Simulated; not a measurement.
# Band structure of W

```yaml
crystal:
  lattice:
    - [-1.58516, 1.58516, 1.58516]
    - [1.58516, -1.58516, 1.58516]
    - [1.58516, 1.58516, -1.58516]
  atoms:
    - { symbol: W, position: [0.00000, 0.00000, 0.00000] }
```

The conventional cell has a = 3.170 Å, b = 3.170 Å, c = 3.170 Å, α = 90.00°, β = 90.00°, γ = 90.00°. W (atom 1) is surrounded by 8 W at 2.75 Å.

The cell is the one relaxed in the Materials Project (mp-91), not relaxed further here; entries there can be hypothetical.

No spin–orbit coupling, which matters for the heavy atoms here.

Theory: DFT, r2SCAN, all-electron LAPW, scalar-relativistic.

Sampling and basis: a Γ-centred 16×16×16 k mesh, Fermi–Dirac smearing of 0.03 eV, basis error target 1 meV/atom, no spin polarisation.

Points in fractions of the reciprocal vectors of this cell: Γ (0, 0, 0), H (0.5, -0.5, 0.5), N (0, 0, 0.5), P (0.25, 0.25, 0.25). The path joins them by straight lines in the order Γ–H–N–Γ–P–H–P–N; legs that retrace an earlier one aren't tabulated. Energies are in eV from the Fermi level.

Question: Metal or insulator at this level of theory?

Answer: No gap opens: metallic or semimetallic.

Question: Tabulate bands 18 to 25, counted from the lowest band of the run, along the path.

Answer: 
```json
{"k (1/Å)": "0.00", "point": "Γ", "band 18": "-28.80", "band 19": "-28.73", "band 20": "-10.12", "band 21": "-1.32", "band 22": "-1.32", "band 23": "-1.32", "band 24": "2.51", "band 25": "2.51"}
{"k (1/Å)": "0.50", "point": "", "band 18": "-28.80", "band 19": "-28.74", "band 20": "-8.63", "band 21": "-1.38", "band 22": "-1.38", "band 23": "-0.60", "band 24": "0.47", "band 25": "3.23"}
{"k (1/Å)": "0.99", "point": "", "band 18": "-28.79", "band 19": "-28.77", "band 20": "-5.50", "band 21": "-2.82", "band 22": "-0.61", "band 23": "-0.61", "band 24": "1.37", "band 25": "3.77"}
{"k (1/Å)": "1.49", "point": "", "band 18": "-28.78", "band 19": "-28.78", "band 20": "-5.18", "band 21": "-5.02", "band 22": "1.94", "band 23": "1.94", "band 24": "3.90", "band 25": "5.30"}
{"k (1/Å)": "1.98", "point": "H", "band 18": "-28.77", "band 19": "-28.77", "band 20": "-6.01", "band 21": "-6.01", "band 22": "5.26", "band 23": "5.26", "band 24": "5.26", "band 25": "8.49"}
{"k (1/Å)": "2.33", "point": "", "band 18": "-28.77", "band 19": "-28.77", "band 20": "-5.58", "band 21": "-5.44", "band 22": "2.50", "band 23": "2.65", "band 24": "5.39", "band 25": "8.35"}
{"k (1/Å)": "2.68", "point": "", "band 18": "-28.78", "band 19": "-28.78", "band 20": "-5.00", "band 21": "-3.81", "band 22": "-0.77", "band 23": "0.14", "band 24": "5.74", "band 25": "7.47"}
{"k (1/Å)": "3.03", "point": "", "band 18": "-28.78", "band 19": "-28.77", "band 20": "-5.90", "band 21": "-2.98", "band 22": "-1.43", "band 23": "0.99", "band 24": "5.34", "band 25": "6.10"}
{"k (1/Å)": "3.38", "point": "N", "band 18": "-28.78", "band 19": "-28.76", "band 20": "-6.55", "band 21": "-3.76", "band 22": "0.50", "band 23": "2.34", "band 24": "3.39", "band 25": "6.26"}
{"k (1/Å)": "3.73", "point": "", "band 18": "-28.79", "band 19": "-28.76", "band 20": "-6.57", "band 21": "-3.46", "band 22": "-1.05", "band 23": "2.32", "band 24": "3.11", "band 25": "4.45"}
{"k (1/Å)": "4.08", "point": "", "band 18": "-28.80", "band 19": "-28.75", "band 20": "-7.60", "band 21": "-2.69", "band 22": "-1.96", "band 23": "1.54", "band 24": "1.79", "band 25": "2.69"}
{"k (1/Å)": "4.43", "point": "", "band 18": "-28.80", "band 19": "-28.73", "band 20": "-9.36", "band 21": "-1.76", "band 22": "-1.47", "band 23": "-0.57", "band 24": "1.93", "band 25": "2.52"}
{"k (1/Å)": "4.78", "point": "Γ", "band 18": "-28.80", "band 19": "-28.73", "band 20": "-10.12", "band 21": "-1.32", "band 22": "-1.32", "band 23": "-1.32", "band 24": "2.51", "band 25": "2.51"}
{"k (1/Å)": "5.21", "point": "", "band 18": "-28.80", "band 19": "-28.73", "band 20": "-9.01", "band 21": "-1.88", "band 22": "-1.88", "band 23": "0.02", "band 24": "2.20", "band 25": "2.20"}
{"k (1/Å)": "5.64", "point": "", "band 18": "-28.79", "band 19": "-28.75", "band 20": "-6.39", "band 21": "-3.09", "band 22": "-3.09", "band 23": "2.53", "band 24": "2.53", "band 25": "3.87"}
{"k (1/Å)": "6.07", "point": "", "band 18": "-28.79", "band 19": "-28.77", "band 20": "-3.65", "band 21": "-3.61", "band 22": "-3.61", "band 23": "3.25", "band 24": "3.25", "band 25": "8.76"}
{"k (1/Å)": "6.50", "point": "P", "band 18": "-28.79", "band 19": "-28.77", "band 20": "-3.20", "band 21": "-3.20", "band 22": "-3.20", "band 23": "3.57", "band 24": "3.57", "band 25": "7.15"}
{"k (1/Å)": "6.93", "point": "", "band 18": "-28.78", "band 19": "-28.77", "band 20": "-4.55", "band 21": "-2.76", "band 22": "-2.76", "band 23": "3.19", "band 24": "3.19", "band 25": "8.23"}
{"k (1/Å)": "7.36", "point": "", "band 18": "-28.78", "band 19": "-28.77", "band 20": "-3.61", "band 21": "-3.61", "band 22": "-3.51", "band 23": "2.92", "band 24": "2.92", "band 25": "9.35"}
{"k (1/Å)": "7.79", "point": "", "band 18": "-28.78", "band 19": "-28.77", "band 20": "-5.26", "band 21": "-5.26", "band 22": "0.70", "band 23": "4.02", "band 24": "4.02", "band 25": "9.88"}
{"k (1/Å)": "8.22", "point": "H", "band 18": "-28.77", "band 19": "-28.77", "band 20": "-6.01", "band 21": "-6.01", "band 22": "5.26", "band 23": "5.26", "band 24": "5.26", "band 25": "8.49"}
{"k (1/Å)": "9.93", "point": "P", "band 18": "-28.79", "band 19": "-28.77", "band 20": "-3.20", "band 21": "-3.20", "band 22": "-3.20", "band 23": "3.57", "band 24": "3.57", "band 25": "7.15"}
{"k (1/Å)": "10.18", "point": "", "band 18": "-28.78", "band 19": "-28.77", "band 20": "-3.83", "band 21": "-3.66", "band 22": "-2.38", "band 23": "3.36", "band 24": "3.54", "band 25": "7.83"}
{"k (1/Å)": "10.43", "point": "", "band 18": "-28.78", "band 19": "-28.77", "band 20": "-5.11", "band 21": "-3.82", "band 22": "-1.27", "band 23": "2.90", "band 24": "3.48", "band 25": "8.78"}
{"k (1/Å)": "10.68", "point": "", "band 18": "-28.78", "band 19": "-28.76", "band 20": "-6.16", "band 21": "-3.79", "band 22": "-0.10", "band 23": "2.49", "band 24": "3.42", "band 25": "7.05"}
{"k (1/Å)": "10.92", "point": "N", "band 18": "-28.78", "band 19": "-28.76", "band 20": "-6.55", "band 21": "-3.76", "band 22": "0.50", "band 23": "2.34", "band 24": "3.39", "band 25": "6.26"}
```

The run behind this took 14 s of wall time on one thread (processor not recorded). The program was a development build.
